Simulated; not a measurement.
Crystal: CuO.

```
Cu O
1.0
     4.16094    0.00000    0.00000
     0.00000    4.16094    0.00000
     0.00000    0.00000    3.88764
Cu O
3 3
Cartesian
  4.0675 4.1117 3.7334
  0.1651 2.1891 2.0144
  2.0021 4.1336 1.9668
  0.0459 2.0922 3.7923
  1.9197 4.1141 3.8361
  0.1216 0.0031 2.1513
```

The cell comes from a database or a generator and needn't be the stable form of this composition.

The cell isn't the ideal one: all atoms moved at random, sigma 0.1 Å a component.

Base run:

* Program: an electronic-structure code
* Functional: PBE
* Potentials or basis: PseudoDojo stringent (PBE files)
* Cutoff: 1415 eV
* Density cutoff: 5660 eV
* k mesh: 7 × 7 × 7
* Occupations: fermi-dirac, width 0.05 eV
* Spin: no spin polarisation

Its results: band gap on the k mesh none (metal or under the smearing width); pressure 16.2 GPa; largest force 9.948 eV/Å.

Question: The run is repeated on the same cell with these changes: potentials or basis from PseudoDojo stringent (PBE files) to JTH PAW; cutoff from 1415 eV to 1380 eV (not typed: the program's choice for these potentials). What comes out?

Answer: Band gap on the k mesh none (metal or under the smearing width); pressure 16.9 GPa; largest force 10.165 eV/Å.

Caveats: an odd number of electrons without spin polarisation forces a metal; a magnetic or distorted state may lie lower; the run has no spin polarisation; semilocal functionals often make such compounds metallic where correlation or magnetic order opens a gap, which also shifts bond lengths.

Run times: of two timed runs behind this (PBE single point; inputs of 6 atoms), the shorter took 2.4 min of wall time and the longer 3.6 min, on 2 threads of Arm Neoverse V1. Launch command: `dft run input.yaml --threads 2 --pin off --max-ram 5632MiB --backend cpu --events-out ev --progress --plain --runs-dir out`. The hosts were shared, so the times are rough. The program was a development build.
